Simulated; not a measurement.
# SrNbO3 (Pm-3m): a series of runs

Runs on SrNbO3. Level: LDA. Tasks: single point, equation of state.

All numbers are computed with an electronic-structure code; they aren't measurements. Logs are shortened: lines on timing, memory, paths and dates and some standing lists are left out, and cuts for length are marked.

### Step 1. The crystal as given

The structure is cubic, space group Pm-3m (No. 221). The conventional cell has a = 4.070 Å, b = 4.070 Å, c = 4.070 Å, α = 90.00°, β = 90.00°, γ = 90.00°. Nb (site symmetry m-3m) is surrounded by 6 O at 2.03 Å. Sr (site symmetry m-3m) is surrounded by 12 O at 2.88 Å. Around O (site symmetry 4/mmm) lie 2 Nb at 2.03 Å.

The cell comes from a database or a generator and needn't be the stable form of this composition.

### Step 2. Single point, LDA, 12.67 Å³/atom (volume scaled by 0.94)

Contents of input.yaml:

```yaml
crystal:
  lattice:
    - [3.9866115524, 0.0, 0.0]
    - [0.0, 3.9866115524, 0.0]
    - [0.0, 0.0, 3.9866115524]
  atoms:
    - { symbol: Nb, position: [0.0, 0.0, 0.0] }
    - { symbol: Sr, position: [0.5, 0.5, 0.5] }
    - { symbol: O, position: [0.5, 0.0, 0.0] }
    - { symbol: O, position: [0.0, 0.0, 0.5] }
    - { symbol: O, position: [0.0, 0.5, 0.0] }
kpoints:
  mp_grid: { grid: [7, 7, 7] }
scf:
  occupations: { method: fermi_dirac, width: 0.05 }
hamiltonian:
  xc: lda
  pseudopotentials: { kind: all_electron, lapw: { basis_error: 0.002 } }
output:
  forces: true
  stress: true
  eigenvalues: true
```

Potentials or basis: all-electron LAPW, scalar-relativistic.

Started as:

```bash
> dft run input.yaml --threads 4 --pin off --max-ram 12288MiB --backend cpu --events-out ev --progress --plain --runs-dir out
```

Log:

```text
Warning: RAYON_NUM_THREADS=4 ignored (pool sized by the plan → 4); use --threads N
LAPW: plane waves up to 9.768 Å⁻¹, error target 2.0e-3 eV per atom; small_component_spin mean_spin; O in spheres of 0.923 Å, 8 of its electrons in bands, Dirac shells []; Sr in spheres of 1.071 Å, 28 of its electrons in bands, Dirac shells []; Nb in spheres of 1.071 Å, 31 of its electrons in bands, Dirac shells [] (how accurate: hamiltonian.pseudopotentials.lapw.basis_error, Limitations)
Engine: dft, x86_64-unknown-linux-gnu
Pseudopotentials: kind: all_electron
Pseudopotential: Nb, LAPW, valence charge 31, lapw/all_electron/scalar/gaussian/Nb, Koelling and Harmon's equation, gaussian nucleus
Pseudopotential: Sr, LAPW, valence charge 28, lapw/all_electron/scalar/gaussian/Sr, Koelling and Harmon's equation, gaussian nucleus
Pseudopotential: O, LAPW, valence charge 8, lapw/all_electron/scalar/gaussian/O, Koelling and Harmon's equation, gaussian nucleus
Functional definition: SPW92
  exchange = slater_x
  correlation = pw_c
Crystal: 5 atoms, lattice volume = 63.360 Å³
Basis set: ecut = 363.5086572329821 eV, 1021 PW (Γ), exchange–correlation at level 2
Bands: 50, of which v1, the nominal top of the filled ones, is band 42 counted from 1 (41 counted from 0)
Symmetry: 48 space group operations
Space group: Pm-3m (ITA 221), of the structure as read, at distance tolerance 4.0e-5 Å
k-points: 20 of 343
Non-local potential: Nb, projectors of the file, none
Non-local potential: Sr, projectors of the file, none
Non-local potential: O, projectors of the file, none
Initial density: superposition of atomic densities (chi_scale 0.1, normalization cell, long waves kept (reshape's long-wave potential 0.00 eV rms))
Initial wavefunctions: plane waves of lowest kinetic energy (no species holds an atomic orbital)
Functional: x = slater, c = lda
iter 1 solved again at ethr=1.58e-2 eV; its pass at ethr=1.00e-1 eV (dr2=1.31e1 eV) is discarded
SCF iter   1: F=—  HF=-196378.057030 eV  |F-HF|=—  |Δ(HF+E_count)|=         —  Δρ=1.32e-1  dr2=1.31e1  ethr=1.58e-2  ⟨swp⟩=2.0  Hψ=6240  notcnv=0
preconditioner: auto → Resta (q_TF=auto, 2.854 Å⁻¹)  ε∞=3.6  [insulator: Δε(μ)=0.140 eV  Ē_g=16.200 eV  σ=0.050 eV  W_gap=0.53  n_scr=26 (ndim 8)  ℏωp=26.0 eV  f_vac=0.000  D(μ)=0.95/eV (n_scr^D=6)  ε∞_Penn≈3.6]
iter 2 solved again at ethr=1.81e-4 eV; its pass at ethr=1.57e-2 eV (dr2=1.50e-1 eV) is discarded
SCF iter   2: F=—  HF=-196372.508832 eV  |F-HF|=—  |Δ(HF+E_count)|=    5.55e0  Δρ=2.56e-2  dr2=1.51e-1  ethr=1.81e-4  ⟨swp⟩=2.0  Hψ=5101  notcnv=0
preconditioner: auto → Kerker (q_TF=auto, 2.854 Å⁻¹)  [metal: Δε(μ)=0.111 eV  Ē_g=14.103 eV  σ=0.050 eV  W_gap=0.45  n_scr=26 (ndim 8)  ℏωp=26.0 eV  f_vac=0.006  D(μ)=1.06/eV (n_scr^D=6)]
SCF iter   3: F=—  HF=-196371.878587 eV  |F-HF|=—  |Δ(HF+E_count)|=   6.30e-1  Δρ=3.25e-2  dr2=8.76e-1  ethr=1.81e-4  ⟨swp⟩=3.0  Hψ=3323  notcnv=0
SCF iter   4: F=—  HF=-196371.687334 eV  |F-HF|=—  |Δ(HF+E_count)|=         —  Δρ=8.67e-3  dr2=5.72e-2  ethr=1.81e-4  ⟨swp⟩=3.0  Hψ=3248  notcnv=0
the basis was enlarged: its passes take 1.9 MiB over the memory plan, 4 of 4 planned eigensolver slots
SCF iter   5: F=—  HF=-196371.657812 eV  |F-HF|=—  |Δ(HF+E_count)|=   2.95e-2  Δρ=3.36e-3  dr2=9.00e-3  ethr=6.89e-5  ⟨swp⟩=3.0  Hψ=3080  notcnv=0
SCF iter   6: F=—  HF=-196371.651358 eV  |F-HF|=—  |Δ(HF+E_count)|=   6.45e-3  Δρ=2.37e-3  dr2=5.91e-3  ethr=1.08e-5  ⟨swp⟩=2.0  Hψ=2877  notcnv=0
SCF iter   7: F=—  HF=-196371.649436 eV  |F-HF|=—  |Δ(HF+E_count)|=   1.92e-3  Δρ=1.01e-3  dr2=1.11e-3  ethr=7.12e-6  ⟨swp⟩=2.5  Hψ=2929  notcnv=0
SCF iter   8: F=—  HF=-196371.649116 eV  |F-HF|=—  |Δ(HF+E_count)|=   3.20e-4  Δρ=5.99e-4  dr2=3.61e-4  ethr=1.33e-6  ⟨swp⟩=2.0  Hψ=2859  notcnv=0
SCF iter   9: F=—  HF=-196371.649009 eV  |F-HF|=—  |Δ(HF+E_count)|=   1.07e-4  Δρ=1.45e-4  dr2=2.06e-5  ethr=4.35e-7  ⟨swp⟩=2.5  Hψ=2876  notcnv=0
SCF iter  10: F=—  HF=-196371.649002 eV  |F-HF|=—  |Δ(HF+E_count)|=   7.18e-6  Δρ=2.90e-5  dr2=6.20e-7  ethr=2.48e-8  ⟨swp⟩=2.5  Hψ=2876  notcnv=0
SCF iter  11: F=-196371.649002 eV  HF=-196371.649002 eV  |F-HF|=5.03e-8  |Δ(HF+E_count)|=   1.16e-7  Δρ=9.82e-6  dr2=6.10e-8  ethr=7.47e-10  ⟨swp⟩=2.6  Hψ=2883  notcnv=0
SCF 1 converged in 11 iterations: F = -196371.649002 eV  dr2 = 6.10e-8
SCF converged after 11 iterations
Free energy (F): -196371.649002 eV
Harris-Foulkes:  -196371.649002 eV  (|F-HF|=5.03e-8)
Internal energy: -196371.640787 eV  (E = F + TS)
E sigma→0 (E₀):  -196371.644894 eV
Entropy (-TS):   -0.008215 eV (-1.643 meV/atom)
Fermi energy:    15.125678 eV
--- Per-component energies (eV) ---
  E_band       = -10753.144659
  E_kinetic    = 202445.223706
  E_xc         = -6554.767805
  E_electrostatic = -392262.096688  (all electrons and nuclei)
  E_smearing   = -0.008215  (= −TS)
  E_closure    = 0.000000  (closes the sum)
  E_atoms      = -196326.244785  (free atoms, spherical and without spin; not in F)
  Σ components = -196371.649002   (vs F -196371.649002, Δ=0.00e0)
  Basis errors (estimates in eV, not in F): energy 8.0e-4 per atom: plane waves 7.7e-4 (4.7e-4 summed), levels above the bands 1.3e-46, relativity 1.1e-8, radial functions 2.7e-5, core shells 4.2e-12; eigenvalues (radial functions only) 9.1e-6; not estimated: angular momenta, meshes, grids; target (lapw.basis_error) 2.0e-3; muffin-tin radii O 0.923 Å, Sr 1.071 Å, Nb 1.071 Å
--- Forces (eV/Å), atoms counted from 1 ---
  atom   1  Nb    -0.00000000    -0.00000000     0.00000000
  atom   2  Sr    -0.00000000    -0.00000000    -0.00000000
  atom   3  O      0.00000000    -0.00000000    -0.00000000
  atom   4  O      0.00000000     0.00000000    -0.00000000
  atom   5  O      0.00000000    -0.00000000     0.00000000
  max |Σ_I F_I| component: 8.02e-30 eV/Å
--- Stress (GPa, compression-positive) ---
       -0.283410      -0.000000      -0.000000
       -0.000000      -0.283410       0.000000
       -0.000000       0.000000      -0.283410
  P = ⅓ Tr σ = -0.2834 GPa (-2.834 kbar)
--- Band table (eV; the first three rows and the last of 20) ---
  k-point 0: bands = ["-488.3644", "-488.3644", "-488.3644", "-420.3538", "-328.9714", "-328.9714", "-328.9714", "-312.5970", "-235.6328", "-235.6328", "-235.6328", "-179.2416", "-179.2416", "-179.2307", "-179.2307", "-179.2307", "-108.1997", "-108.1997", "-108.1982", "-108.1982", "-108.1982", "-41.1917", "-21.0218", "-17.5058", "-17.5058", "-17.5058", "-5.3067", "-4.7519", "-4.7519", "-3.0417", "-3.0417", "-3.0417", "9.3685", "9.3685", "9.3685", "10.3218", "10.3218", "10.3218", "11.1071", "11.1071", "11.1071", "13.9237", "13.9237", "13.9237", "16.7525", "16.7525", "16.9353", "18.4820", "18.4820", "20.2281"]
  k-point 1: bands = ["-488.3644", "-488.3644", "-488.3644", "-420.3538", "-328.9714", "-328.9714", "-328.9714", "-312.5970", "-235.6328", "-235.6328", "-235.6328", "-179.2416", "-179.2416", "-179.2307", "-179.2307", "-179.2307", "-108.1997", "-108.1997", "-108.1982", "-108.1982", "-108.1982", "-41.1911", "-21.0195", "-17.5396", "-17.5045", "-17.5045", "-5.3248", "-4.7454", "-4.6382", "-3.0360", "-3.0360", "-2.9261", "9.0341", "9.3102", "9.3102", "10.0543", "10.0543", "10.1602", "10.4348", "11.0287", "11.0287", "13.9790", "14.4936", "14.4936", "17.0531", "17.0912", "17.3925", "18.4856", "19.2453", "20.0400"]
  k-point 2: bands = ["-488.3644", "-488.3644", "-488.3644", "-420.3538", "-328.9714", "-328.9714", "-328.9714", "-312.5970", "-235.6328", "-235.6328", "-235.6328", "-179.2416", "-179.2416", "-179.2307", "-179.2307", "-179.2307", "-108.1997", "-108.1997", "-108.1982", "-108.1982", "-108.1982", "-41.1898", "-21.0143", "-17.6138", "-17.5016", "-17.5016", "-5.4660", "-4.7308", "-4.2150", "-3.0232", "-3.0232", "-2.6988", "8.0285", "9.1717", "9.1717", "9.5409", "9.5742", "9.5742", "9.8353", "10.9430", "10.9430", "14.1114", "15.6532", "15.6532", "17.7800", "17.8512", "18.4939", "18.5484", "19.6299", "20.5513"]
  k-point 19: bands = ["-488.3644", "-488.3644", "-488.3644", "-420.3538", "-328.9714", "-328.9714", "-328.9714", "-312.5970", "-235.6328", "-235.6328", "-235.6328", "-179.2416", "-179.2416", "-179.2307", "-179.2307", "-179.2307", "-108.1997", "-108.1997", "-108.1982", "-108.1982", "-108.1982", "-41.1832", "-20.9765", "-17.6671", "-17.6667", "-17.6667", "-3.9612", "-3.8120", "-3.8120", "-3.2097", "-3.2097", "-3.0689", "6.9628", "6.9628", "7.4616", "7.5738", "7.6574", "7.6574", "11.3471", "11.3471", "11.4251", "17.6399", "17.7968", "17.7968", "18.5219", "18.5219", "18.6957", "20.8444", "20.8444", "20.8953"]
```

It took 12 s on 4 threads of Intel Xeon at 2.70GHz, shared host; peak memory 0.49 GiB.

Results:

| Item | Value |
| --- | --- |
| Free energy | -196371.6490 eV |
| Pressure | -0.3 GPa |
| Band gap on the k mesh | none (metal or under the smearing width) |

Caveat: an odd number of electrons without spin polarisation forces a metal; a magnetic or distorted state may lie lower.

### Step 3. Single point, LDA, 12.94 Å³/atom (volume scaled by 0.96)

input.yaml, as its differences from that of step 2:

```diff
@@ -2,5 +2,5 @@
   lattice:
-    - [3.9866115524, 0.0, 0.0]
-    - [0.0, 3.9866115524, 0.0]
-    - [0.0, 0.0, 3.9866115524]
+    - [4.0146872067, 0.0, 0.0]
+    - [0.0, 4.0146872067, 0.0]
+    - [0.0, 0.0, 4.0146872067]
   atoms:
```

Potentials or basis: all-electron LAPW, scalar-relativistic.

Started as:

```bash
> dft run input.yaml --threads 4 --pin off --max-ram 12288MiB --backend cpu --events-out ev --progress --plain --runs-dir out
```

Run time: 11 s. Hardware: 4 threads of Intel Xeon at 2.70GHz, shared host; peak memory 0.49 GiB.

The run converged. Its results:

```yaml
Free_energy: -196371.6292 eV
Pressure: -4.3 GPa
Band_gap_on_the_k_mesh: none (metal or under the smearing width)
```

Caveat: an odd number of electrons without spin polarisation forces a metal; a magnetic or distorted state may lie lower.

### Step 4. Single point, LDA, 13.21 Å³/atom (volume scaled by 0.98)

input.yaml, as its differences from that of step 3:

```diff
@@ -2,5 +2,5 @@
   lattice:
-    - [4.0146872067, 0.0, 0.0]
-    - [0.0, 4.0146872067, 0.0]
-    - [0.0, 0.0, 4.0146872067]
+    - [4.0423755796, 0.0, 0.0]
+    - [0.0, 4.0423755796, 0.0]
+    - [0.0, 0.0, 4.0423755796]
   atoms:
```

Started as:

```bash
> dft run input.yaml --threads 4 --pin off --max-ram 12288MiB --backend cpu --events-out ev --progress --plain --runs-dir out
```

Run time: 12 s. Hardware: 4 threads of Intel Xeon at 2.70GHz, shared host; peak memory 0.49 GiB.

The run converged. Its results:

```yaml
Free_energy: -196371.5771 eV
Pressure: -8.0 GPa
Band_gap_on_the_k_mesh: none (metal or under the smearing width)
```

Caveat: an odd number of electrons without spin polarisation forces a metal; a magnetic or distorted state may lie lower.

### Step 5. Single point, LDA, 13.48 Å³/atom

input.yaml, as its differences from that of step 4:

```diff
@@ -2,5 +2,5 @@
   lattice:
-    - [4.0423755796, 0.0, 0.0]
-    - [0.0, 4.0423755796, 0.0]
-    - [0.0, 0.0, 4.0423755796]
+    - [4.0696897567, 0.0, 0.0]
+    - [0.0, 4.0696897567, 0.0]
+    - [0.0, 0.0, 4.0696897567]
   atoms:
```

Started as:

```bash
> dft run input.yaml --threads 4 --pin off --max-ram 12288MiB --backend cpu --events-out ev --progress --plain --runs-dir out
```

Wall time 11 s (4 threads of Intel Xeon at 2.70GHz, shared host); peak memory 0.49 GiB.

The run converged. Its results:

* Free energy: -196371.4963 eV
* Pressure: -11.2 GPa
* Band gap on the k mesh: none (metal or under the smearing width)

Caveat: an odd number of electrons without spin polarisation forces a metal; a magnetic or distorted state may lie lower.

### Step 6. Single point, LDA, 13.75 Å³/atom (volume scaled by 1.02)

input.yaml, as its differences from that of step 5:

```diff
@@ -2,5 +2,5 @@
   lattice:
-    - [4.0696897567, 0.0, 0.0]
-    - [0.0, 4.0696897567, 0.0]
-    - [0.0, 0.0, 4.0696897567]
+    - [4.09664213, 0.0, 0.0]
+    - [0.0, 4.09664213, 0.0]
+    - [0.0, 0.0, 4.09664213]
   atoms:
```

Potentials or basis: all-electron LAPW, scalar-relativistic.

Started as:

```bash
> dft run input.yaml --threads 4 --pin off --max-ram 12288MiB --backend cpu --events-out ev --progress --plain --runs-dir out
```

Wall time 12 s (4 threads of Intel Xeon at 2.70GHz, shared host); peak memory 0.49 GiB.

The run converged. Its results:

```yaml
Free_energy: -196371.3899 eV
Pressure: -14.1 GPa
Band_gap_on_the_k_mesh: none (metal or under the smearing width)
```

Caveat: an odd number of electrons without spin polarisation forces a metal; a magnetic or distorted state may lie lower.

### Step 7. Single point, LDA, 14.02 Å³/atom (volume scaled by 1.04)

input.yaml, as its differences from that of step 6:

```diff
@@ -2,5 +2,5 @@
   lattice:
-    - [4.09664213, 0.0, 0.0]
-    - [0.0, 4.09664213, 0.0]
-    - [0.0, 0.0, 4.09664213]
+    - [4.1232444476, 0.0, 0.0]
+    - [0.0, 4.1232444476, 0.0]
+    - [0.0, 0.0, 4.1232444476]
   atoms:
```

Started as:

```bash
> dft run input.yaml --threads 4 --pin off --max-ram 12288MiB --backend cpu --events-out ev --progress --plain --runs-dir out
```

It took 11 s on 4 threads of Intel Xeon at 2.70GHz, shared host; peak memory 0.49 GiB.

The run converged. Its results:

```yaml
Free_energy: -196371.2606 eV
Pressure: -16.6 GPa
Band_gap_on_the_k_mesh: none (metal or under the smearing width)
```

Caveat: an odd number of electrons without spin polarisation forces a metal; a magnetic or distorted state may lie lower.

### Step 8. Single point, LDA, 14.29 Å³/atom (volume scaled by 1.06)

input.yaml, as its differences from that of step 7:

```diff
@@ -2,5 +2,5 @@
   lattice:
-    - [4.1232444476, 0.0, 0.0]
-    - [0.0, 4.1232444476, 0.0]
-    - [0.0, 0.0, 4.1232444476]
+    - [4.1495078592, 0.0, 0.0]
+    - [0.0, 4.1495078592, 0.0]
+    - [0.0, 0.0, 4.1495078592]
   atoms:
```

Started as:

```bash
> dft run input.yaml --threads 4 --pin off --max-ram 12288MiB --backend cpu --events-out ev --progress --plain --runs-dir out
```

Wall time 11 s (4 threads of Intel Xeon at 2.70GHz, shared host); peak memory 0.49 GiB.

The run converged. Its results:

```
Free energy            : -196371.1111 eV
Pressure               : -18.9 GPa
Band gap on the k mesh : none (metal or under the smearing width)
```

Caveat: an odd number of electrons without spin polarisation forces a metal; a magnetic or distorted state may lie lower.

### Step 9. Equation of state, LDA

Potentials or basis: all-electron LAPW, scalar-relativistic.

No new run: the results of the series are fitted here.

What came out:

```yaml
Equilibrium_volume: "12.65 Å³/atom (rough: see the caveat)"
Bulk_modulus: 204 GPa (rough)
```

Energy against volume, from the lowest point:
```tsv
volume (Å³/atom)	energy (meV/atom)
12.672	0.00
12.942	3.96
13.211	14.37
13.481	30.54
13.750	51.82
14.020	77.67
14.290	107.58
```

Caveat: the minimum lies near or beyond the end of the volumes run.
